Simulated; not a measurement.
**115In NMR of the central transition in MgIn2Se4**

Cell: a Materials Project structure (computed, not necessarily an observed phase), taken as it stands.

```cif
data_MgIn2Se4
_symmetry_space_group_name_H-M 'Fd-3m:1'
_symmetry_Int_Tables_number 227
_cell_length_a 11.4588
_cell_length_b 11.4588
_cell_length_c 11.4588
_cell_angle_alpha 90.000
_cell_angle_beta 90.000
_cell_angle_gamma 90.000
loop_
_atom_site_label
_atom_site_type_symbol
_atom_site_symmetry_multiplicity
_atom_site_Wyckoff_symbol
_atom_site_fract_x
_atom_site_fract_y
_atom_site_fract_z
Mg Mg 8 a 0.5000 0.5000 0.0000
In In 16 d 0.3750 0.3750 0.6250
Se Se 32 e 0.8822 0.8822 0.3822
```

One atom of each set is listed; the run and its k-mesh use a cell of 14 atoms with edges of 8.10, 8.10, 8.10 Å.

Method: Kohn–Sham DFT, r2SCAN, plane waves and PAW, scalar-relativistic, 500 eV cutoff, Γ-centred 4×4×4 k-points, Fermi–Dirac smearing 0.02 eV.

115In has I = 9/2 and Q = 772.0 mb (Pyykkö 2018); at 28.2 T its Larmor frequency is ν₀ = 264.7 MHz (from the bare nuclear moment; shielding lowers the observed one by a per cent or two). Only the quadrupole interaction is simulated: positions count from each site's isotropic chemical shift, and J coupling is left out, as are shift anisotropy and dipolar coupling, which fast spinning averages.

(1) Simulate the second-order pattern (fast magic-angle spinning, Gaussian broadening 0.08 kHz) of site In (6 Se at 2.78 Å).

## Answers

(1) The calculation gives C_Q = -12.4 MHz and η = 0.00, so ν_Q = 0.516 MHz and the centre of gravity lies at -3.04 ppm (-0.805 kHz).

```
offset (kHz)  height
      -2.082       0
      -2.000       4
      -1.918       6
      -1.836       6
      -1.754       6
      -1.671       6
      -1.589       7
      -1.507       7
      -1.425       7
      -1.343      12
      -1.261      73
      -1.178      75
      -1.096      53
      -1.014      47
      -0.932      44
      -0.850      43
      -0.768      43
      -0.686      44
      -0.603      47
      -0.521      53
      -0.439      64
      -0.357     100
      -0.275      80
      -0.193       3
```

An axis of threefold or higher order runs through In, so V_zz lies along it and η is zero.

Without spin–orbit coupling (the program notes it for In) the gradients can shift by some per cent, and by up to a factor of two, as the program warns.

The run took 69 s of wall time (69 s of CPU time) and 1.7 GiB at its peak, on 1 thread of Arm Neoverse V1 (aarch64; 8 cores open to the job, memory cap 2.5 GiB, no GPU), a shared host with a load of 0.3 a core.
